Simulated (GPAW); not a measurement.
Crystal: Ta2CS2.

```
Ta S C
1.0
     3.28676    0.00000    0.00000
    -1.64338    2.84642    0.00000
     0.00000    0.00000    8.82369
Ta S C
2 2 1
Direct
  0.33333 0.66667 0.13417
  0.66667 0.33333 0.86583
  0.66667 0.33333 0.31588
  0.33333 0.66667 0.68412
  0.00000 0.00000 0.00000
```

The cell comes from a database or a generator and needn't be the stable form of this composition.

Base run:

| Item | Value |
| --- | --- |
| Program | GPAW 26.7.0 |
| Functional | RPBE |
| Potentials or basis | the program's PAW data sets (release 1.2.1) made for this functional |
| Cutoff | 800 eV |
| Basis | pw |
| k mesh | 9 × 9 × 3 |
| Occupations | gaussian, width 0.05 eV |
| Spin | no spin polarisation |

Its results: pressure 5.2 GPa; largest force 0.420 eV/Å.

The run is repeated on the same cell with these changes: functional from RPBE to LDA; occupations from gaussian, width 0.05 eV to gaussian, width 0.1 eV. What comes out?

Pressure -7.6 GPa; largest force 0.456 eV/Å.

Caveats: this functional lacks dispersion, which binds the layers, so the pressure and a relaxed spacing across them are unreliable (some runs).

Wall times with 5 atoms in the input: RPBE single point, 2.3 min; LDA band structure, 7.2 min. They ran on one thread of Arm Neoverse V1. This isn't a like-for-like benchmark. The hosts were shared with other jobs, which can slow a run.
